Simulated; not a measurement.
# Na2Te under changes of volume

One of the cells (32.605 Å³/atom); the others are scaled copies at fixed shape and fractional positions:

```
CELL_PARAMETERS angstrom
0.00000 3.65700 3.65700
3.65700 0.00000 3.65700
3.65700 3.65700 0.00000
ATOMIC_POSITIONS crystal
Te 0.00000 0.00000 0.00000
Na 0.75000 0.75000 0.75000
Na 0.25000 0.25000 0.25000
```

| Quantity | Value |
| --- | --- |
| Program | unnamed code |
| Functional | LDA |
| Potentials or basis | built-in PAW |
| Cutoff | 420 eV (not typed: the program's choice for these potentials) |
| k mesh | 6 × 6 × 6 |
| Occupations | fermi-dirac, width 0.05 eV |
| Spin | no spin polarisation |

```csv
volume (Å³/atom),energy over the lowest point (meV/atom),pressure (GPa),gap on the mesh (eV)
30.649,0.00,-0.5,2.00
31.301,2.84,-0.9,1.94
31.953,7.27,-1.3,1.89
32.605,13.15,-1.6,1.83
33.257,20.29,-1.9,1.79
33.909,28.57,-2.2,1.74
34.561,?,?,?
```

Question: What does the run at 34.561 Å³/atom give?

Answer: Energy over the lowest point 37.86 meV/atom; pressure -2.4 GPa; gap on the mesh 1.69 eV.

Worked out: A Birch-Murnaghan fit of order 3 (a polynomial in V^(-2/3)) to the other rows has its minimum at 29.98 Å³/atom, just outside them, with B0 = V·E''(V) = 23 GPa and B' = 4.3. It gives 37.86 meV/atom at 34.561 Å³/atom, against the run's 37.86, and -dE/dV = -2.4 GPa, against -2.4. A straight line through the other rows of the gap, of slope -2.56 eV per unit of ln V (its deformation potential), extrapolates to 1.69 eV, against the run's 1.69.

Energies are extrapolated to zero smearing.

Caveats: spin-orbit coupling is left out, which moves the levels of the heavy elements; the PAW data sets come from PBE, with cores solved anew for the run's functional, which leaves a small shift of forces and pressure.

Timing: 7 timed runs behind this (LDA single point; inputs of 3 atoms) needed 1.3 to 2.3 s of wall time each (median 1.6 s), on one thread of Intel Xeon at 2.3 GHz. Launch command: `dft run input.yaml --threads 1 --pin off --max-ram 3584MiB --backend cpu --events-out ev --progress --plain --runs-dir out`. The hosts were shared, so the times are rough. The program was a development build.
